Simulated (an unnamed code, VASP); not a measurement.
CuO (Tenorite): VASP beside the unnamed code

```
Cu O
1.0
     2.25086   -1.64486    0.00000
     2.25086    1.64486    0.00000
    -0.82613    0.00000    5.05944
Cu O
2 2
Direct
  0.49680 0.00320 0.50000
  0.00320 0.49680 0.00000
  0.40560 0.57140 0.75370
  0.57140 0.40560 0.25370
```

Alike in both runs: functional PBEsol; k mesh 8 × 8 × 5; occupations fermi-dirac, width 0.05 eV; no spin polarisation.

```csv
,VASP,unnamed code
version,VASP 6.6.1,unnamed code
potentials or method,"VASP PAW PBE potentials, release 64 (Cu, O)",unnamed-code PAW
plane-wave cutoff (eV),520,420
valence electrons in the cell,34,50
task,single point,band structure
```

The unnamed code gave:

```
gap on the k mesh at the Fermi level (eV)       : none
pressure (GPa)                                  : 12.6
largest component of the traceless stress (GPa) : 2.83
rms of the force components (eV/Å)              : 0.506
```

Question: Which values does VASP return?

Answer: gap on the k mesh at the Fermi level (eV): none; pressure (GPa): 13.5; largest component of the traceless stress (GPa): 2.96; rms of the force components (eV/Å): 0.520.

Atom by atom the forces differ by 0.025 eV/Å (rms over components). A gap of «none» marks a metal or a gap that the smearing closes. The two sets of potentials don't hold the same shells in valence.

Caveats: the run has no spin polarisation; semilocal functionals often make such compounds metallic where correlation or magnetic order opens a gap, which also shifts bond lengths; the PAW data sets were made with another functional, which shifts forces and pressure a little (VASP); the pressure holds a Pulay correction of +0.8 GPa for the finite cutoff (unnamed code); the PAW data sets come from PBE, with cores solved anew for the run's functional, which leaves a small shift of forces and pressure (unnamed code).

How long it took:

- unnamed code: 18 s of wall time on 2 threads of an Arm Neoverse V1, started by `dft run input.yaml --threads 2 --pin off --max-ram 5632MiB --backend cpu --events-out ev --progress --plain --runs-dir out`.

Each run was timed once on a shared host, so it is rough. A time includes anything else that the run computed. The unnamed code was a development build. These times show the scale of the cost.
